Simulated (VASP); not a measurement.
Here is a VASP 6.6.1 calculation.

The input run.py:

```python
from ase.calculators.vasp import Vasp
from ase.dft.bandgap import bandgap
from ase.io import read

atoms = read('CaIn.xyz')
calc = Vasp(
    directory='calc',
    xc='pbe',
    pp='PBE',
    setups='materialsproject',
    prec='Accurate',
    encut=520,
    ediff=1e-06,
    ismear=0,
    sigma=0.1,
    lreal=False,
    lasph=True,
    nelm=60,
    algo='Fast',
    isif=2,
    lwave=False,
    lcharg=False,
    kpts=[7, 7, 7],
    gamma=True,
    nbands=18,
)
atoms.calc = calc

print('energy (eV):', atoms.get_potential_energy())
print('free energy (eV):', atoms.get_potential_energy(force_consistent=True))
print('forces (eV/A):')
print(atoms.get_forces())
print('stress (eV/A^3, Voigt):', atoms.get_stress())
print('Fermi level (eV):', calc.get_fermi_level())
gap, top, bottom = bandgap(calc)
print('band gap (eV):', gap, 'from (spin, k, band)', top, 'to', bottom)
```

The input CaIn.xyz:

```xyz
2
Lattice="3.8433653200 0.0000000000 0.0000000000 0.0000000000 3.8433653200 0.0000000000 0.0000000000 0.0000000000 3.8433653200" Properties=species:S:1:pos:R:3 pbc="T T T"
In     1.9216826600      1.9216826600      1.9216826600
Ca     0.0000000000      0.0000000000      0.0000000000
```

Potentials or basis: VASP PAW PBE potentials, release 64 (In_d, Ca_sv).

The run is started by

```bash
$ python run.py
```

(1) Predict the pressure.

(2) Estimate the band gap on the k mesh.

Results:

(1) 0.6 GPa.

(2) none (metal or under the smearing width).

The PBE single point behind this (2 atoms in its input) needed 17 s of wall time on one MPI rank of AMD EPYC 9R45 (Zen 5). The host was shared, so the time is rough.
